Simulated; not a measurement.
Ni₃Sn, one cell by several methods

```
CELL_PARAMETERS angstrom
0.00000 2.99000 2.99000
2.99000 0.00000 2.99000
2.99000 2.99000 0.00000
ATOMIC_POSITIONS crystal
Ni 0.50000 0.50000 0.50000
Ni 0.25000 0.25000 0.25000
Ni 0.75000 0.75000 0.75000
Sn 0.00000 0.00000 0.00000
```

Atoms are numbered in the order listed.

The conventional cell has a = 5.980 Å, b = 5.980 Å, c = 5.980 Å, α = 90.00°, β = 90.00°, γ = 90.00°. Ni (atom 1) has 8 Ni at 2.59 Å as nearest neighbours. Around Ni (atom 2) lie 4 Ni at 2.59 Å and 4 Sn at 2.59 Å. Around Sn (atom 4) lie 8 Ni at 2.59 Å.

The cell comes from COD entry 1522848, which wasn't checked; take it as a given geometry.

No spin–orbit coupling, which matters for the heavy atoms here.

All numbers are computed: DFT, PBE, PAW with the program's default frozen-core files, scalar-relativistic; DFT, PBE, all-electron PAW with datasets made for the crystal, scalar-relativistic; DFT, PBE, all-electron LAPW, scalar-relativistic.

For PAW: a Γ-centred 12×12×12 k mesh, Fermi–Dirac smearing of 0.05 eV, cutoff 420 eV, spin-polarised from start moments Ni1 1.5, Ni2 1.5, Ni3 1.5 μB (the moments died away, and the run ended non-magnetic). The crystal-made all-electron datasets (AE datasets) take a cutoff of 300 eV at this cell. LAPW targets a basis error of 1 meV/atom. The runs share mesh, smearing and spin set-up. Plane-wave (PAW) pressures include the program's estimate of the Pulay term.

Stress and pressure are positive in compression.

Levels count from the Fermi level.

```json
{"quantity": "pressure (GPa)", "PAW": "-3.24", "AE datasets": "-3.28", "LAPW": "-3.28"}
{"quantity": "highest filled level at X (eV)", "PAW": "-0.369", "AE datasets": "-0.368", "LAPW": "-0.368"}
{"quantity": "lowest empty level at X (eV)", "PAW": "2.686", "AE datasets": "2.687", "LAPW": "2.687"}
{"quantity": "highest filled level at K (eV)", "PAW": "-0.247", "AE datasets": "-0.247", "LAPW": "-0.247"}
{"quantity": "lowest empty level at K (eV)", "PAW": "0.085", "AE datasets": "0.085", "LAPW": "0.085"}
```

Time and hardware: 3 timed runs behind this (inputs of 4 atoms) took 2.1 to 6.5 min of wall time each, on one thread (processor not recorded). The program was a development build.
